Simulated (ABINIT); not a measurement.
Crystal: InTe.

```
CELL_PARAMETERS angstrom
0.00000 3.08000 3.08000
3.08000 0.00000 3.08000
3.08000 3.08000 0.00000
ATOMIC_POSITIONS crystal
Te 0.50000 0.50000 0.50000
In 0.00000 0.00000 0.00000
```

Program: ABINIT 10.8.3 (patched build). Alike in all runs: potentials or basis JTH PAW PBE v2.0; cell as given; smearing fermi-dirac 0.05 eV.

Task: Order these runs on this cell by their pressure, lowest first.
A. level PBEsol; spin off; k mesh 5 × 5 × 5; cutoff (eV) 599; fine-grid cutoff 1197.3 eV
B. level rPW86PBE; spin SOC, no magnetisation; k mesh 8 × 8 × 8; cutoff (eV) 599; fine-grid cutoff 1197.3 eV
C. level r2SCAN; spin off; k mesh 10 × 10 × 10; cutoff (eV) 707; fine-grid cutoff 1306.15 eV

Result: A (-0.2 GPa), C (1.4 GPa), B (6.5 GPa).

Caveats: the PAW data sets were made with another functional, which shifts forces and pressure a little.

Runs at the PBE level aren't shown here.

Wall times with 2 atoms in the input: PBEsol single point, 16 s; r2SCAN single point, 3 min; rPW86PBE band structure with spin-orbit coupling, 7.5 min. They ran on one thread of Arm Neoverse V1. Each time covers all that its run computed. The hosts were shared with other jobs.
